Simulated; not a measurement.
## Straining Sr2N

Level of theory: DFT PBE, scalar-relativistic, plane waves, PAW. Settings: 420 eV cutoff, 12×12×2 k-mesh, Gaussian smearing of 0.10 eV, no spin polarisation.

Starting point, cell and atoms relaxed:

```
CELL_PARAMETERS angstrom
3.85000 0.00000 0.00000
-1.92500 3.33420 0.00000
0.00000 0.00000 20.92030
ATOMIC_POSITIONS crystal
Sr 0.33333 0.66667 0.93449
Sr 0.00000 0.00000 0.73218
Sr 0.00000 0.00000 0.26782
Sr 0.66667 0.33333 0.06551
Sr 0.66667 0.33333 0.60115
Sr 0.33333 0.66667 0.39885
N 0.00000 0.00000 0.00000
N 0.66667 0.33333 0.33333
N 0.33333 0.66667 0.66667
```

Deformation: biaxial strain in the a-b plane, with the length and tilt of c and the atoms relaxed, all within the symmetry that the strain leaves. Energies are extrapolated to zero smearing.

A cell with an odd number of electrons and no spin polarisation is a metal by construction and may be lower with spin.

| strain (%) | ΔE (meV/atom) | a (Å) | b (Å) | c (Å) |
| --- | --- | --- | --- | --- |
| -3.0 | 16.4 | 3.735 | 3.735 | 21.035 |
| -2.0 | 7.2 | 3.773 | 3.773 | 20.999 |
| -1.0 | 1.8 | 3.812 | 3.812 | 20.966 |
| +0.0 | 0.0 | 3.850 | 3.850 | 20.920 |
| +1.0 | 1.7 | 3.889 | 3.889 | 20.878 |
| +2.0 | 6.6 | 3.927 | 3.927 | 20.838 |
| +3.0 | 14.6 | 3.966 | 3.966 | 20.793 |

(1) What stiffness (1/V) d²E/dε² at zero strain does a cubic fit over all points give?

(2) How does the free axis c answer a small strain?

Answers

(1) A cubic fit gives (1/V) d²E/dε² = 185 GPa at zero strain (twice the biaxial modulus).

(2) Between the innermost points its strain is -0.21 times the applied one.

Wall time of the runs with 9 atoms in the input, where recorded: PBE single point, 29 s; PBE cell relaxation (6 runs), 76 s to 2 min each. They ran on one thread (processor not recorded). Launch command of the longest: `dft run input.yaml --threads 1 --pin off --max-ram 1331MiB --backend cpu --events-out ev --progress --plain --runs-dir out`. This isn't a like-for-like benchmark. The program was a development build.
